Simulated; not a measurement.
Computed properties of Li2SO5H2 (P2_1)

All numbers come from a plane-wave code. Calculated for a static, non-magnetic cell.

A 20-atom cell of Li2SO5H2 (P2_1) from a materials database, relaxed with r2SCAN. It is monoclinic, P2_1 (No. 4); conventional cell a = 5.456 Å, b = 4.820 Å, c = 8.134 Å, β = 107.0°, 10.23 Å³ an atom. Li is surrounded by 4 O at 1.91–1.94 Å; Li is surrounded by 4 O at 1.91–1.98 Å; H is surrounded by 1 O at 0.97 Å; S is surrounded by 4 O at 1.47–1.48 Å; O is surrounded by 1 S at 1.48 Å and 2 Li at 1.92 Å; O is surrounded by 2 H at 0.97 Å and 1 Li at 1.91 Å; O is surrounded by 1 S at 1.48 Å and 2 Li at 1.95–1.96 Å (further sites aren't listed).

```yaml
crystal:
  lattice:
    - [5.45589, 0.00000, 0.00178]
    - [0.00000, 4.82000, 0.00000]
    - [-2.38641, 0.00000, 7.77580]
  atoms:
    - { symbol: Li, position: [0.44070, 0.00784, 0.60474] }
    - { symbol: Li, position: [0.30412, 0.49797, 0.99328] }
    - { symbol: Li, position: [0.55930, 0.50784, 0.39526] }
    - { symbol: Li, position: [0.69588, 0.99797, 0.00672] }
    - { symbol: H, position: [0.00707, 0.37357, 0.45139] }
    - { symbol: H, position: [0.97173, 0.61602, 0.31495] }
    - { symbol: H, position: [0.99293, 0.87357, 0.54861] }
    - { symbol: H, position: [0.02827, 0.11602, 0.68505] }
    - { symbol: S, position: [0.70890, 0.49550, 0.79187] }
    - { symbol: S, position: [0.29110, 0.99550, 0.20813] }
    - { symbol: O, position: [0.56462, 0.38374, 0.62091] }
    - { symbol: O, position: [0.43538, 0.88374, 0.37909] }
    - { symbol: O, position: [0.08621, 0.04376, 0.59122] }
    - { symbol: O, position: [0.39748, 0.87447, 0.07579] }
    - { symbol: O, position: [0.67633, 0.80117, 0.78995] }
    - { symbol: O, position: [0.32367, 0.30117, 0.21005] }
    - { symbol: O, position: [0.60252, 0.37447, 0.92421] }
    - { symbol: O, position: [0.91379, 0.54376, 0.40878] }
    - { symbol: O, position: [0.98108, 0.42076, 0.82883] }
    - { symbol: O, position: [0.01892, 0.92076, 0.17117] }
```

On this one geometry the levels give:
```csv
level,k mesh,gap (eV),kind,edges,least direct gap (eV)
PBE,6×6×4,5.89,direct,Γ,5.89
r2SCAN,6×6×4,6.48,direct,Γ,6.48
HSE06,4×4×2,7.70,direct,Γ,7.70
PBE0,4×4×2,8.47,direct,Γ,8.47
```
PBE: smearing of 0.02 eV; the others have fixed occupations.
Wave cutoffs: 420 eV, 500 eV (r2SCAN).

With HSE06 the gap is 7.70 eV and direct, at Γ.

r2SCAN covers 33 % of the step from PBE to HSE06. Among these functionals the gap stays direct.

r2SCAN (ground state on 4×4×4): The electronic dielectric tensor ε∞ is a tensor with principal values 2.15, 2.20, 2.24. Born charges, averaged over directions: Li +1.04 to +1.09, H +0.52, S +3.39, O -1.40 to -0.99 e. The program notes that the ground state's band table doesn't vouch for all the bands that the response reads.

The meshes of the hybrids are coarse, so their gaps aren't converged to the digits shown.

Timing: 7 timed runs behind this (inputs of 20 atoms) took 8 to 76 s of wall time each (median 27 s), on one NVIDIA H100 GPU, with 2 threads of AMD EPYC 7R13 (Zen 3). Of these: PBE band structure, 8 s; r2SCAN single point, 20 s; r2SCAN relaxation, 26 s; PBE relaxation, 27 s; HSE06 single point, 72 s; PBE0 single point, 76 s. The times give a sense of scale, and aren't a controlled comparison. The hosts were shared, so the times are rough. The program was a development build.
